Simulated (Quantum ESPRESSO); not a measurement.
TlI: single point with PBE0

TlI:

```xyz
2
Lattice="4.1980 0.0000 0.0000 0.0000 4.1980 0.0000 0.0000 0.0000 4.1980" Properties=species:S:1:pos:R:3 pbc="T T T"
Tl    0.0000    0.0000    0.0000
I     2.0990    2.0990    2.0990
```

* Program: Quantum ESPRESSO 7.5
* Task: single point
* Functional: PBE0
* Potentials or basis: SG15 PBE 1.2
* Cutoff: 1020 eV
* Density cutoff: 4082 eV
* k mesh: 4 × 4 × 4
* Occupations: fixed
* Spin: no spin polarisation
* q mesh for exact exchange: 4 × 4 × 4
* Cutoff for exact exchange: 2040.85 eV
* Mixing beta: 0.5
* Most SCF iterations: 120
* SCF threshold: 1e-07 Ry

| Property | Result |
| --- | --- |
| Band gap on the k mesh | 3.05 eV, indirect (least direct gap 3.33 eV) |

Levels at points of the mesh, in eV from the valence-band top:
```csv
k point,band 12,band 13,band 14,band 15,band 16,band 17,band 18,band 19
"(0.00, 0.00, 0.00)",-4.69,-1.08,-1.08,-1.08,7.75,7.75,8.08,8.08
"(0.00, 0.00, -0.50)",-6.03,-0.42,-0.42,0.00,3.33,6.31,6.31,8.76
"(0.00, -0.50, -0.50)",-4.39,-3.02,-3.02,-0.28,6.29,6.29,7.66,8.92
"(-0.50, -0.50, -0.50)",-3.59,-1.88,-1.88,-1.88,3.05,3.05,3.05,14.82
```

It took 6.1 min on 4 MPI ranks on Intel(R) Xeon(R) Platinum 8375C CPU @ 2.90GHz (Ice Lake), on a shared host, peak memory 1.6 GiB a rank.

Caveat: spin-orbit coupling is left out, which as a rule narrows the gap of such compounds by several tenths of an eV. A k mesh can miss the band edges.
